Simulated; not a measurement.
# Ta2CoO6 (P4_2/mnm): energies of magnetic orders

Which of a few magnetic orders of Ta2CoO6 (P4_2/mnm) is lowest at one geometry?

Computed with an electronic-structure code (DFT PBE, scalar-relativistic, plane waves, PAW, unless a step's input says otherwise).

**Experimental background.**

Measured properties of trirutile $\mathrm{CoTa_2O_6}$

Q: What are the cell dimensions?
A: Rietveld refinement of X-ray data from a solid-state synthesised powder at room temperature gives $a = 4.7375 \pm 0.0004$ Å, $c = 9.1764 \pm 0.0009$ Å and $V = 205.95 \pm 0.05$ Å$^3$ in $P4_2/mnm$, with $Z = 2$ [1]. Thermal expansion and zero-point motion make this volume somewhat larger than that of a static lattice.

Q: Are the refined bond lengths a good test?
A: No. The same refinement gives Co–O distances of $1.878$ Å (two) and $1.953$ Å (four), and two Ta–O distances of $2.133$ Å [1]. Octahedral $\mathrm{Co^{2+}}$–O bonds are usually near $2.1$ Å and $\mathrm{Ta^{5+}}$–O bonds near $2.0$ Å, so the oxygen positions are doubtful.

Q: How large is the band gap?
A: Diffuse reflectance of the un-nitrided powder, read from a Tauc plot as a direct gap, gives $3.22$ eV [1]. This is an optical gap: electron–hole attraction and lattice motion both place it below the quasiparticle gap of the static crystal.

Q: Which infrared bands are seen?
A: Powder in a KBr pellet absorbs at $476$, $640$ and $870$ cm$^{-1}$, assigned to Co–O stretching, Ta–O–Ta bending and Ta–O stretching respectively; nitrided samples give similar spectra [1].

Q: What does photoemission show?
A: The Co $2p_{3/2}$ peak lies at about $780.88$ eV, with C $1s$ set to $284.8$ eV. It moves very slightly on nitridation, which the source takes as a sign that $\mathrm{Co^{2+}}$ is retained [1].

Sources

[1] "Defect Engineered Room-Temperature Ferromagnetism in Quasi-Two-Dimensional Nitrided CoTa2O6" (2021, arXiv:2104.07804)

The runs below aren't set against these values.

## Step 1: The starting structure

It takes space group P4_2/mnm (No. 136, tetragonal). The conventional cell has a = 4.803 Å, b = 4.803 Å, c = 9.122 Å, α = 90.00°, β = 90.00°, γ = 90.00°. Around Ta (site symmetry 2mm) lie 6 O at 1.98 to 2.02 Å. Co (site symmetry mmm) is surrounded by 6 O at 2.11 to 2.12 Å. O (site symmetry m2m) is surrounded by 2 Ta at 2.02 Å and 1 Co at 2.11 Å. O (site symmetry m) has 2 Ta at 1.98 to 2.00 Å and 1 Co at 2.12 Å as nearest neighbours.

As a file:

```
CELL_PARAMETERS angstrom
4.80273 0.00000 0.00000
0.00000 4.80273 0.00000
0.00000 0.00000 9.12249
ATOMIC_POSITIONS crystal
Ta 0.00000 0.00000 0.32985
Ta 0.50000 0.50000 0.82985
Ta 0.50000 0.50000 0.17015
Ta 0.00000 0.00000 0.67015
Co 0.00000 0.00000 0.00000
Co 0.50000 0.50000 0.50000
O 0.31065 0.31065 0.00000
O 0.18935 0.81065 0.50000
O 0.68935 0.68935 0.00000
O 0.81065 0.18935 0.50000
O 0.29478 0.29478 0.32457
O 0.20522 0.79478 0.82457
O 0.70522 0.70522 0.32457
O 0.79478 0.20522 0.82457
O 0.79478 0.20522 0.17543
O 0.70522 0.70522 0.67543
O 0.20522 0.79478 0.17543
O 0.29478 0.29478 0.67543
```

This cell comes from an earlier session at PBE: 11.690 Å³/atom at 0.01 GPa, on a 6×6×4 mesh.

## Step 2: Antiferromagnetic, in the cell as typed

Contents of input.yaml:

```yaml
crystal:
  lattice:
    - [4.8027320916, 0.0, 0.0]
    - [0.0, 4.8027320916, 0.0]
    - [0.0, 0.0, 9.1224930784]
  atoms:
    - { symbol: Ta, position: [0.0, 0.0, 0.3298545883] }
    - { symbol: Ta, position: [0.5, 0.5, 0.8298545883] }
    - { symbol: Ta, position: [0.5, 0.5, 0.1701454117] }
    - { symbol: Ta, position: [0.0, 0.0, 0.6701454117] }
    - { symbol: Co, position: [0.0, 0.0, 0.0], spin: 3.0 }
    - { symbol: Co, position: [0.5, 0.5, 0.5], spin: -3.0 }
    - { symbol: O, position: [0.3106548528, 0.3106548528, 0.0] }
    - { symbol: O, position: [0.1893451472, 0.8106548528, 0.5] }
    - { symbol: O, position: [0.6893451472, 0.6893451472, 0.0] }
    - { symbol: O, position: [0.8106548528, 0.1893451472, 0.5] }
    - { symbol: O, position: [0.2947803494, 0.2947803494, 0.3245679052] }
    - { symbol: O, position: [0.2052196506, 0.7947803494, 0.8245679052] }
    - { symbol: O, position: [0.7052196506, 0.7052196506, 0.3245679052] }
    - { symbol: O, position: [0.7947803494, 0.2052196506, 0.8245679052] }
    - { symbol: O, position: [0.7947803494, 0.2052196506, 0.1754320948] }
    - { symbol: O, position: [0.7052196506, 0.7052196506, 0.6754320948] }
    - { symbol: O, position: [0.2052196506, 0.7947803494, 0.1754320948] }
    - { symbol: O, position: [0.2947803494, 0.2947803494, 0.6754320948] }
basis:
  ecutwfc: 420
  ecutrho_ratio: 4
kpoints:
  mp_grid: { grid: [6, 6, 4] }
hamiltonian:
  xc: pbe
scf:
  occupations: { method: gaussian, width: 0.05 }
  lower_state_search: "off"
output:
  forces: true
  stress: true
  eigenvalues: true
  populations: true
magnetization:
  spin_polarized: true
```

Started as:

```bash
$ dft run input.yaml --threads 4 --pin off --max-ram 10240MiB --backend cpu --events-out ev --progress --plain --runs-dir out
```

Output:

```text
Warning: RAYON_NUM_THREADS=4 ignored (pool sized by the plan → 4); use --threads N
Engine: dft, x86_64-unknown-linux-gnu
Pseudopotentials: kind: paw
Pseudopotential: Ta, paw, valence charge 13, recommended cutoff 420 eV (normal), Ta.paw
Pseudopotential: Co, paw, valence charge 17, recommended cutoff 420 eV (normal), Co.paw
Pseudopotential: O, paw, valence charge 6, recommended cutoff 420 eV (normal), O.paw
Functional definition: PBE
  parameter kappa = 0.804
  parameter beta = 0.06672455060314922
  exchange = pbe_x(kappa = kappa, mu = beta*pi^2/3)
  correlation = pbe_c(beta = beta)
Crystal: 18 atoms, lattice volume = 210.422 Å³
Basis set: ecut = 420 eV, 4091 PW (Γ), exchange–correlation on 72×72×128 points (8 copies of the dense FFT grid, shifted against one another)
Bands: 100, of which v1, the nominal top of the filled ones, is band 79 counted from 1 (78 counted from 0)
Symmetry: 8 space group operations
Space group: Cmmm (ITA 65), of the structure as read, at distance tolerance 5.9e-5 Å
Magnetic group: BNS 136.498 (UNI 1158), of the structure as read, at distance tolerance 5.9e-5 Å
k-points: 39 of 144
Non-local potential: Ta, projectors of the file, l = 0: 3, l = 1: 2, l = 2: 2, l = 3: 1
Non-local potential: Co, projectors of the file, l = 0: 3, l = 1: 2, l = 2: 3, l = 3: 1
Non-local potential: O, projectors of the file, l = 0: 2, l = 1: 2, l = 2: 1
PAW form: soft (Blöchl's): semilocal exchange-correlation on the pseudo side does not see the compensation charge
PAW one-centre angular grid: Ta, 590 points (default); XC on 64 Gauss nodes
PAW one-centre angular grid: Co, 590 points (default); XC on 64 Gauss nodes
PAW one-centre angular grid: O, 110 points (default); XC on 64 Gauss nodes
Initial density: superposition of atomic densities (chi_scale 0.1, normalization cell, long waves kept (reshape's long-wave potential 0.00 eV rms))
Starting moments: Σ|m| = 6 μB on 2 of 18 sites
Starting magnetic order: altermagnet, d-wave, planar spin-momentum locking; spin-degenerate planes through Γ normal to [0 1 0], [1 0 0] of the run's lattice
Initial wavefunctions: pseudopotential atomic-orbital guess
Functional: x = pbe(κ = 0.804, μ = 0.2195149727645171), c = pbe(β = 0.06672455060314922)
SCF iter   1: F=—  HF=-56812.245558 eV  |F-HF|=—  |Δ(HF+E_count)|=         —  Δρ=1.52e-1 (↑1.52e-1 ↓1.52e-1)  dr2=1.16e2  dr2_m=1.45e1  M=0.000 μB ∫|m|=3.169 μB  β_m=0.30  ethr=3.10e-3  ⟨swp⟩=5.0  Hψ=25499  notcnv=0  defer=565
preconditioner: auto → Kerker (q_TF=auto, 2.601 Å⁻¹)  [metal: Δε(μ)=0.005 eV  Ē_g=11.265 eV  σ=0.050 eV  W_gap=0.05  n_scr=54 (ndim 8)  ℏωp=26.8 eV  f_vac=0.000  D(μ)=15.73/eV (n_scr^D=166)]
spin=Collinear: Kerker preconditioning applied to the charge; magnetization (m = ρ↑ − ρ↓) channel mixes plain (no charge-response kernel on spin).
SCF iter   2: F=—  HF=-56805.187488 eV  |F-HF|=—  |Δ(HF+E_count)|=    7.06e0  Δρ=5.93e-2 (↑5.93e-2 ↓5.93e-2)  dr2=1.47e1  dr2_m=3.55e-1  M=0.000 μB ∫|m|=6.360 μB  β_m=0.30  ethr=3.10e-3  ⟨swp⟩=3.9  Hψ=17121  notcnv=0  defer=1020
SCF iter   3: F=—  HF=-56803.119381 eV  |F-HF|=—  |Δ(HF+E_count)|=    2.07e0  Δρ=3.10e-2 (↑3.10e-2 ↓3.10e-2)  dr2=3.22e0  dr2_m=4.17e-1  M=-0.001 μB ∫|m|=5.972 μB  β_m=0.30  ethr=3.10e-3  ⟨swp⟩=2.5  Hψ=15776  notcnv=0  defer=1054
SCF iter   4: F=—  HF=-56803.698205 eV  |F-HF|=—  |Δ(HF+E_count)|=   5.79e-1  Δρ=3.65e-2 (↑3.65e-2 ↓3.52e-2)  dr2=3.31e0  dr2_m=6.41e-1  M=0.070 μB ∫|m|=5.866 μB  β_m=0.30  ethr=2.04e-3  ⟨swp⟩=2.3  Hψ=15763  notcnv=0  defer=1054
SCF iter   5: F=—  HF=-56803.115637 eV  |F-HF|=—  |Δ(HF+E_count)|=   5.83e-1  Δρ=2.63e-2 (↑2.03e-2 ↓2.63e-2)  dr2=2.11e0  dr2_m=3.73e-1  M=-0.533 μB ∫|m|=5.974 μB  β_m=0.30  ethr=2.04e-3  ⟨swp⟩=2.0  Hψ=10143  notcnv=0  defer=1054
SCF iter   6: F=—  HF=-56803.250393 eV  |F-HF|=—  |Δ(HF+E_count)|=   1.35e-1  Δρ=6.64e-2 (↑6.64e-2 ↓5.90e-2)  dr2=1.92e1  dr2_m=3.68e0  M=1.922 μB ∫|m|=6.042 μB  β_m=0.30  ethr=1.33e-3  ⟨swp⟩=2.4  Hψ=7280  notcnv=0  defer=1054
SCF iter   7: F=—  HF=-56803.293279 eV  |F-HF|=—  |Δ(HF+E_count)|=   4.29e-2  Δρ=4.51e-2 (↑4.36e-2 ↓4.51e-2)  dr2=1.36e1  dr2_m=1.26e0  M=1.673 μB ∫|m|=6.070 μB  β_m=0.30  ethr=1.33e-3  ⟨swp⟩=2.1  Hψ=9927  notcnv=0  defer=1029
SCF iter   8: F=—  HF=-56803.190546 eV  |F-HF|=—  |Δ(HF+E_count)|=   1.03e-1  Δρ=3.31e-2 (↑3.31e-2 ↓3.31e-2)  dr2=9.61e0  dr2_m=3.97e-1  M=1.497 μB ∫|m|=6.038 μB  β_m=0.30  ethr=1.33e-3  ⟨swp⟩=2.4  Hψ=7216  notcnv=0  defer=1029
SCF iter   9: F=—  HF=-56803.044366 eV  |F-HF|=—  |Δ(HF+E_count)|=   1.46e-1  Δρ=2.77e-2 (↑2.70e-2 ↓2.77e-2)  dr2=3.29e-1  dr2_m=1.14e0  M=0.083 μB ∫|m|=6.006 μB  β_m=0.30  ethr=1.33e-3  ⟨swp⟩=2.0  Hψ=9307  notcnv=0  defer=1043
SCF iter  10: F=—  HF=-56803.213042 eV  |F-HF|=—  |Δ(HF+E_count)|=   1.69e-1  Δρ=4.88e-2 (↑4.76e-2 ↓4.88e-2)  dr2=7.72e0  dr2_m=2.94e0  M=-1.062 μB ∫|m|=6.030 μB  β_m=0.30  ethr=2.08e-4  ⟨swp⟩=2.8  Hψ=11351  notcnv=0  defer=1060
[... 21 lines left out ...]
spin-set hold was let go at iteration 30 (at or past its limit, not by a criterion on the site moments or on the charge that they waited for): the magnetisation degrees of freedom join the quasi-Newton model from the next iteration; the mixer history was flushed
[... 18 lines left out ...]
SCF iter  49: F=—  HF=-56803.413379 eV  |F-HF|=—  |Δ(HF+E_count)|=   1.38e-6  Δρ=4.13e-5 (↑4.13e-5 ↓3.46e-5)  dr2=1.12e-5  dr2_m=1.69e-7  M=0.000 μB ∫|m|=6.029 μB  β_m=0.64  ethr=1.23e-8  ⟨swp⟩=2.0  Hψ=12822  notcnv=0  defer=1108
SCF iter  50: F=—  HF=-56803.413377 eV  |F-HF|=—  |Δ(HF+E_count)|=   1.85e-6  Δρ=1.17e-5 (↑1.17e-5 ↓1.08e-5)  dr2=8.86e-7  dr2_m=4.61e-8  M=0.000 μB ∫|m|=6.029 μB  β_m=0.82  ethr=7.12e-9  ⟨swp⟩=2.0  Hψ=12830  notcnv=0  defer=1108
SCF iter  51: F=—  HF=-56803.413377 eV  |F-HF|=—  |Δ(HF+E_count)|=   2.15e-9  Δρ=5.58e-6 (↑4.48e-6 ↓5.58e-6)  dr2=2.08e-7  dr2_m=6.54e-9  M=0.000 μB ∫|m|=6.029 μB  β_m=0.91  ethr=5.61e-10  ⟨swp⟩=2.0  Hψ=12790  notcnv=0  defer=1108
SCF iter  52: F=—  HF=-56803.413377 eV  |F-HF|=—  |Δ(HF+E_count)|=   1.86e-8  Δρ=5.49e-6 (↑5.49e-6 ↓4.55e-6)  dr2=1.58e-7  dr2_m=2.53e-9  M=0.000 μB ∫|m|=6.029 μB  β_m=0.81  ethr=1.31e-10  ⟨swp⟩=2.0  Hψ=12790  notcnv=0  defer=1108
iter 53 met the thresholds in force, and the SCF goes on: an eigenvalue changes by 0.74 meV, over its tolerance of 0.50 meV (output.eigenvalues, Limitations)
SCF iter  53: F=-56803.413377 eV  HF=-56803.413377 eV  |F-HF|=2.37e-8  |Δ(HF+E_count)|=   1.82e-8  Δρ=2.31e-6 (↑2.31e-6 ↓1.98e-6)  dr2=3.07e-8  dr2_m=5.89e-10  M=0.000 μB ∫|m|=6.029 μB  β_m=0.72  ethr=6.33e-11  ⟨swp⟩=9.9  Hψ=36233  notcnv=0
iter 54 met the thresholds in force, and the SCF goes on: an eigenvalue changes by 0.08 meV, over its tolerance of 0.06 meV (output.eigenvalues, Limitations)
SCF iter  54: F=-56803.413377 eV  HF=-56803.413377 eV  |F-HF|=5.82e-10  |Δ(HF+E_count)|=   2.50e-9  Δρ=6.64e-7 (↑6.64e-7 ↓5.93e-7)  dr2=2.99e-9  dr2_m=9.63e-11  M=0.000 μB ∫|m|=6.029 μB  β_m=1.00  ethr=1.94e-11  ⟨swp⟩=2.0  Hψ=20540  notcnv=0
Mixer restart at iter 54: flushing history
SCF iter  55: F=-56803.413377 eV  HF=-56803.413377 eV  |F-HF|=1.75e-8  |Δ(HF+E_count)|=   3.85e-9  Δρ=1.62e-6 (↑1.44e-6 ↓1.62e-6)  dr2=1.76e-8  dr2_m=1.40e-10  M=0.000 μB ∫|m|=6.029 μB  ethr=1.89e-12  ⟨swp⟩=1.0  Hψ=20942  notcnv=0
SCF 1 converged in 55 iterations: F = -56803.413377 eV  dr2 = 1.76e-8
SCF converged after 55 iterations
an eigenvalue changed by more than its tolerance at an iteration that met the thresholds in force, so the SCF went on 2 times, its first undamped step at iteration 54: the last check found none over its tolerance
Magnetization: 0.0000 μB (79.0000 up, 79.0000 down)
Absolute magnetization: 6.0270 μB (∫|ρ↑−ρ↓|, with the PAW one-centre terms)
Spin contamination: 3.0195 ħ² per cell (⟨S²⟩ above its minimum at these occupations)
Per-site moments (μB) at R_I (Å): [(-0.015321151717695164, 0.8174747438498656), (0.01532118118424563, 0.817474743849866), (0.015321181184245367, 0.8174747438498657), (-0.01532115171769552, 0.817474743849866), (2.492092222524154, 0.8703730881150901), (-2.4920951771329096, 0.8703730881150901), (0.04293932059784221, 0.8314809964315212), (-0.04293909402998978, 0.8314809964315212), (0.042939320597842216, 0.8314809964315212), (-0.04293909402998998, 0.8314809964315212), (-0.040173308301657176, 0.8174747438498657), (0.04017394139621539, 0.817474743849866), (-0.04017330830165709, 0.8174747438498657), (0.040173941396215364, 0.817474743849866), (0.04017394139621512, 0.8174747438498656), (-0.040173308301657225, 0.817474743849866), (0.04017394139621538, 0.8174747438498656), (-0.04017330830165707, 0.8174747438498661)]
Free energy (F): -56803.413377 eV
Harris-Foulkes:  -56803.413377 eV  (|F-HF|=1.75e-8)
Internal energy: -56803.413377 eV  (E = F + TS)
E sigma→0 (E₀):  -56803.413377 eV
Fermi energy:    10.993626 eV
--- Per-component energies (eV) ---
  E_band       = -1563.204669
  E_kinetic    = 4431.891998
  E_local      = -14897.233464  (includes V_loc(G=0)·N_el)
  E_nonlocal   = 1561.156719
  E_hartree    = 5770.344807
  E_xc         = -2062.843395
  E_vxc        = -2336.731250  (∫ρ·V_xc dr)
  E_paw        = -38519.918692  (= ΣΔE_a)
  E_vpaw       = -1862.996052  (= ΣTr[D̂ρ^β])
  E_aug_tail   = 0.029532  (compensation charges beyond the density's cutoff)
  E_ewald      = -13086.840881
  E_smearing   = -0.000000  (= −TS)
  E_closure    = 0.000000  (closes the sum)
  Σ components = -56803.413377   (vs F -56803.413377, Δ=0.00e0)
--- Forces (eV/Å), atoms counted from 1 ---
  atom   1  Ta     0.00000000     0.00000000    -0.00167535
  atom   2  Ta     0.00000000    -0.00000000    -0.00170061
  atom   3  Ta     0.00000000    -0.00000000     0.00170061
  atom   4  Ta     0.00000000     0.00000000     0.00167535
  atom   5  Co    -0.00000000    -0.00000000     0.00000000
  atom   6  Co     0.00000000     0.00000000     0.00000000
  atom   7  O      0.00213824     0.00213824     0.00000000
  atom   8  O     -0.00214405     0.00214405     0.00000000
  atom   9  O     -0.00213824    -0.00213824     0.00000000
  atom  10  O      0.00214405    -0.00214405     0.00000000
  atom  11  O      0.00266676     0.00266676    -0.00411332
  atom  12  O     -0.00264546     0.00264546    -0.00408113
  atom  13  O     -0.00266676    -0.00266676    -0.00411332
  atom  14  O      0.00264546    -0.00264546    -0.00408113
  atom  15  O      0.00264546    -0.00264546     0.00408113
  atom  16  O     -0.00266676    -0.00266676     0.00411332
  atom  17  O     -0.00264546     0.00264546     0.00408113
  atom  18  O      0.00266676     0.00266676     0.00411332
  max |Σ_I F_I| component: 2.60e-18 eV/Å
--- Stress (GPa, compression-positive) ---
       -0.008479      -0.000011       0.000000
       -0.000011      -0.008479       0.000000
        0.000000       0.000000       0.081702
  P = ⅓ Tr σ = 0.0216 GPa (0.216 kbar)
--- Band table (eV; the first three rows and the last of 78) ---
  k-point 0 ↑: bands = ["-85.8938", "-82.7402", "-58.3285", "-58.3182", "-58.3129", "-58.3026", "-49.4758", "-49.3275", "-48.6824", "-46.1666", "-46.1631", "-45.9100", "-25.1098", "-25.0713", "-24.9105", "-24.9102", "-24.8752", "-24.8689", "-24.8342", "-24.7988", "-24.7951", "-24.7943", "-24.7571", "-24.7558", "-8.8060", "-8.1450", "-7.8396", "-7.5945", "-7.5792", "-7.5699", "-7.5533", "-7.1682", "-7.0902", "-7.0593", "-6.8563", "-6.8432", "3.1062", "3.7915", "4.0115", "4.2274", "4.4446", "4.9161", "4.9622", "5.0164", "5.0428", "5.0781", "5.1051", "5.1767", "5.3471", "5.6129", "5.6240", "5.9136", "5.9942", "6.0810", "6.1830", "6.6611", "6.7065", "6.9740", "7.0255", "7.2775", "7.4584", "7.5175", "7.8035", "7.8052", "7.8247", "7.8744", "7.8841", "8.4218", "8.5347", "8.5440", "8.6772", "8.6932", "8.8469", "9.2062", "9.3228", "9.4146", "9.9762", "10.3511", "10.7101", "11.3647", "11.9146", "12.3631", "12.4314", "13.0727", "13.2468", "13.3252", "13.7807", "13.8027", "13.8771", "14.0406", "14.1019", "14.2348", "14.9816", "15.2631", "15.4395", "16.8599", "17.4911", "17.5932", "18.3818", "18.4606"]
  k-point 1 ↑: bands = ["-85.8938", "-82.7402", "-58.3285", "-58.3184", "-58.3127", "-58.3026", "-49.4758", "-49.3275", "-48.6824", "-46.1666", "-46.1631", "-45.9100", "-25.1082", "-25.0728", "-24.9076", "-24.9072", "-24.8811", "-24.8742", "-24.8322", "-24.7972", "-24.7937", "-24.7884", "-24.7604", "-24.7584", "-8.7412", "-8.3117", "-7.7739", "-7.6042", "-7.5905", "-7.5755", "-7.4365", "-7.1790", "-7.1053", "-7.1044", "-6.8490", "-6.8319", "3.2088", "3.7794", "3.9487", "4.0122", "4.5117", "4.8251", "4.9257", "4.9330", "4.9965", "5.1170", "5.2672", "5.2795", "5.3162", "5.5814", "5.6063", "5.8895", "5.9009", "6.4206", "6.4484", "6.5304", "6.6185", "7.0526", "7.1426", "7.2713", "7.5927", "7.6033", "7.6166", "7.6658", "7.8304", "7.9207", "7.9399", "8.1136", "8.3014", "8.5417", "8.5589", "8.8619", "8.8930", "9.2794", "9.2834", "9.4613", "9.9823", "10.3732", "10.7044", "11.3554", "11.9327", "12.3936", "12.4933", "13.0957", "13.1636", "13.2900", "13.7386", "13.8075", "13.8440", "14.0784", "14.1322", "14.2293", "15.0751", "15.3918", "15.5227", "16.8224", "17.0450", "17.4229", "18.4770", "18.4978"]
  k-point 2 ↑: bands = ["-85.8938", "-82.7402", "-58.3284", "-58.3186", "-58.3124", "-58.3027", "-49.4758", "-49.3275", "-48.6824", "-46.1666", "-46.1631", "-45.9100", "-25.1064", "-25.0745", "-24.9040", "-24.9015", "-24.8889", "-24.8800", "-24.8299", "-24.7996", "-24.7882", "-24.7810", "-24.7655", "-24.7617", "-8.5720", "-8.5489", "-7.6987", "-7.6700", "-7.5864", "-7.5716", "-7.2559", "-7.2251", "-7.1895", "-7.1194", "-6.8422", "-6.8217", "3.4618", "3.5305", "3.8631", "3.9591", "4.6683", "4.7551", "4.7941", "4.8872", "4.8930", "5.0666", "5.3663", "5.3743", "5.5406", "5.5633", "5.5897", "5.5912", "6.1824", "6.4455", "6.4778", "6.5465", "6.8320", "7.2135", "7.2976", "7.3471", "7.3997", "7.4437", "7.4741", "7.5445", "7.9118", "7.9491", "8.0278", "8.1805", "8.2199", "8.2545", "8.3337", "8.8700", "9.1350", "9.1648", "9.3324", "9.5018", "9.9880", "10.3927", "10.6987", "11.3469", "11.9503", "12.3566", "12.7959", "12.8331", "13.1118", "13.3618", "13.6840", "13.8017", "13.8200", "14.1071", "14.1687", "14.2168", "15.2302", "15.2781", "16.0935", "16.2499", "17.0973", "17.1028", "18.4959", "18.5156"]
  k-point 38 ↓: bands = ["-85.8938", "-82.7403", "-58.3282", "-58.3179", "-58.3131", "-58.3028", "-49.4758", "-49.3275", "-48.6823", "-46.1667", "-46.1633", "-45.9101", "-25.1055", "-25.0735", "-24.9122", "-24.9103", "-24.8972", "-24.8888", "-24.8301", "-24.7998", "-24.7835", "-24.7768", "-24.7606", "-24.7574", "-8.1860", "-8.1784", "-7.9506", "-7.8786", "-7.6497", "-7.6346", "-7.2705", "-7.2012", "-7.1844", "-7.1663", "-6.9259", "-6.9055", "3.4705", "3.5350", "3.8913", "4.0396", "4.5338", "4.5354", "4.5855", "4.6133", "4.9239", "4.9670", "5.0576", "5.2261", "5.5334", "5.8950", "6.2208", "6.5012", "6.6830", "6.7499", "6.8593", "6.9184", "6.9324", "7.2564", "7.2758", "7.2858", "7.2991", "7.3143", "7.4779", "7.5982", "7.6059", "7.7329", "7.7712", "7.8566", "7.9427", "8.2963", "8.5867", "8.6035", "8.9263", "8.9611", "9.2463", "9.3908", "9.9995", "10.3454", "10.5841", "11.4464", "11.9773", "12.3645", "13.3321", "13.5199", "13.5738", "13.6008", "13.6197", "13.6729", "13.6905", "13.8004", "14.0271", "14.0747", "14.3982", "14.4143", "16.7771", "17.0610", "18.0202", "18.0271", "18.0857", "18.1221"]
--- Löwdin populations: 18 sites ---
  site symbol       q [e]    m [muB]
     0     Ta     11.2734    -0.0389
     1     Ta     11.2734     0.0389
     2     Ta     11.2734     0.0389
     3     Ta     11.2734    -0.0389
     4     Co     15.7518     2.5684
     5     Co     15.7518    -2.5684
     6      O      6.7290     0.0545
     7      O      6.7290    -0.0545
     8      O      6.7290     0.0545
     9      O      6.7290    -0.0545
    10      O      6.7224    -0.0521
    11      O      6.7224     0.0521
    12      O      6.7224    -0.0521
    13      O      6.7224     0.0521
    14      O      6.7224     0.0521
    15      O      6.7224    -0.0521
    16      O      6.7224     0.0521
    17      O      6.7224    -0.0521
  spilling = 0.004476 (of n_electrons = 158.000000)
```

Wall time 2 min (4 threads of Intel Xeon 6975P-C (Granite Rapids), shared host); peak memory 1.7 GiB.

Read off: volume 11.690 Å³/atom, pressure 0.02 GPa, mesh gap 0.57 eV, moments in the atoms' spheres Co 2.49, -2.49 μB.

In this order, neighbours among magnetic atoms: 4 of 4 parallel, 0 of 8 parallel (shell by shell, nearest first).

[end of part 1 of 2]
